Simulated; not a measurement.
## Spin spirals in TlCrTe2 (P-3m1)

```
Cr Tl Te
1.0
     4.10983    0.00000    0.00000
    -2.05492    3.55922    0.00000
     0.00000    0.00000    7.94888
Cr Tl Te
1 1 2
Cartesian
  0.0000 0.0000 3.9744
  0.0000 0.0000 0.0000
  2.0549 1.1864 5.4315
  0.0000 2.3728 2.5174
```

Geometry: a structure from the Materials Project; nothing is relaxed.

Functional, mesh and filling: PBE, 8×8×3 k mesh, Fermi–Dirac smearing of 0.1 eV. PAW means the program on its default frozen-core files. Site moments are integrated in spheres about the atoms. Start moments (μB): Cr1 3.1.

Flat spirals without spin–orbit coupling: moments start in the xy plane and turn about z by q·R from cell to cell, and their directions inside a cell are free. q runs from Γ to M = (0.500, 0.000, 0.000) in reciprocal cell vectors. Energies count from each method's run at q = 0. Each q is a vector of the k mesh, and the mesh is shifted by q/2 where needed, so that both spin components are sampled on the same points as at q = 0. In the program a GGA is taken by the program's default for non-collinear spins.

```json
{"fraction of Γ–M": "0.000", "q (1/Å)": "0.000", "ΔF PAW (meV/cell)": "0.0", "largest moment, PAW (μB)": "3.12"}
{"fraction of Γ–M": "0.250", "q (1/Å)": "0.221", "ΔF PAW (meV/cell)": "+8.2", "largest moment, PAW (μB)": "3.10"}
{"fraction of Γ–M": "0.500", "q (1/Å)": "0.441", "ΔF PAW (meV/cell)": "+29.4", "largest moment, PAW (μB)": "3.06"}
{"fraction of Γ–M": "0.750", "q (1/Å)": "0.662", "ΔF PAW (meV/cell)": "+50.1", "largest moment, PAW (μB)": "3.03"}
{"fraction of Γ–M": "1.000", "q (1/Å)": "0.883", "ΔF PAW (meV/cell)": "+57.9", "largest moment, PAW (μB)": "3.02"}
```

q = 0 is the lowest point of the line, so the state at q = 0 is stable against these spirals.

The runs typed with the search for lower states off end where their start leads. Spin–orbit coupling is left out although heavy atoms are present. The magnetic state is the one that this cell and start allow. It needn't be the compound's measured order, which may need a larger cell or be absent.

Run times: 5 timed runs behind this (inputs of 4 atoms) needed 38 to 81 s of wall time each (median 77 s), on 2 threads of Intel Xeon Platinum 8259CL (Skylake/Cascade Lake). Launch command: `dft run input.yaml --threads 2 --pin off --max-ram 6144MiB --backend cpu --events-out ev --progress --plain --runs-dir out`. The hosts were shared with other jobs. The program was a development build.
